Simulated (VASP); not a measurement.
Input of a VASP 6.6.1 run:

Contents of INCAR:

```
SYSTEM = InAs
PREC = Accurate
ENCUT = 520
EDIFF = 1E-7
ISMEAR = 0
SIGMA = 0.02
LREAL = .False.
LASPH = .True.
NELM = 80
ALGO = Normal
ISIF = 3
LWAVE = .False.
LCHARG = .False.
METAGGA = R2SCAN
LMIXTAU = .True.
IBRION = 2
NSW = 80
EDIFFG = -0.002
```

File KPOINTS:

```
regular mesh
0
Gamma
  9 9 6
  0 0 0
```

File POSCAR:

```
InAs                                    
1.0
    4.3099457031      0.0000000000      0.0000000000
   -2.1549728516      3.7325224718      0.0000000000
    0.0000000000      0.0000000000      7.0851498091
  In              As            
     2     2
Direct
     0.6666666699999979    0.3333333300000021    0.5005851657758073
     0.3333333300000021    0.6666666699999979    0.0005851657758073
     0.6666666699999979    0.3333333300000021    0.8749148342241880
     0.3333333300000021    0.6666666699999979    0.3749148342241880
```

Potentials or basis: VASP PAW PBE potentials, release 64 (In_d, As).

Launch:

```sh
$ cat potpaw_PBE.64/In_d/POTCAR potpaw_PBE.64/As/POTCAR > POTCAR
$ mpirun -np 1 vasp_std > vasp.out
```

Task: Predict the band gap on the k mesh.

Result: 0.13 eV, direct.

Final structure:
```
In As
1.0
     4.30997    0.00000    0.00000
    -2.15499    3.73254    0.00000
     0.00000    0.00000    7.08438
In As
2 2
Direct
  0.66667 0.33333 0.50057
  0.33333 0.66667 0.00057
  0.66667 0.33333 0.87493
  0.33333 0.66667 0.37493
```

Caveat: spin-orbit coupling is left out, which moves the levels of the heavy elements. r2SCAN opens gaps a little over a GGA but as a rule still falls short of measured ones.

The r2SCAN cell relaxation behind this (4 atoms in its input) needed 5.3 min of wall time on one MPI rank of Intel Xeon 6975P-C (Granite Rapids). The host was shared, so the time is rough.
